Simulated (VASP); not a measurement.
Runs of VASP 6.6.1 on PIr2. Symmetry: Fm-3m, No. 225, cubic system. Conventional cell: a = 5.535 Å, b = 5.535 Å, c = 5.535 Å, α = 90.00°, β = 90.00°, γ = 90.00°. P (site symmetry m-3m) has 8 Ir at 2.40 Å as nearest neighbours. Ir (site symmetry -43m) has 4 P at 2.40 Å as nearest neighbours. 

```tsv
task	cell	k mesh	cutoff (eV)	gap on the mesh (eV)	pressure (GPa)	relaxed volume (Å³/atom)
single point	bulk in the cell of the (1 0 0) plane	9 × 9 × 12	520	none	0.6	-
relaxation of cell and atoms	relaxed	6 × 6 × 6	600	none	-0.3	(a)
single point	Fm-3m, 14.52 Å³/atom	14 × 14 × 14	520	none	0.6	-
relaxation of cell and atoms	relaxed	14 × 14 × 14	600	none	0.0	14.56
single point	Fm-3m, 14.55 Å³/atom	6 × 6 × 6	520	none	0.4	-
```

Alike in all rows: level PBE; potentials or basis VASP PAW PBE potentials, release 64 (P, Ir); no spin polarisation; smearing gaussian 0.1 eV.

Question: Estimate the missing entries.

Answer: (a) 14.59.

A k mesh can miss the band edges, and the runs leave out spin-orbit coupling on Ir.

A gap of «none» marks a metal or a gap under the smearing width.

Wall-clock times with 3 atoms in the input: PBE cell relaxation (2 runs), 25 to 72 s each; PBE single point (3 runs), 8.4 to 93 s each. They ran on one MPI rank of Intel Xeon 6975P-C (Granite Rapids). Launch command: `mpirun -np 1 vasp_std > vasp.out`. The times give a sense of scale, and aren't a controlled comparison. The hosts were shared with other jobs.
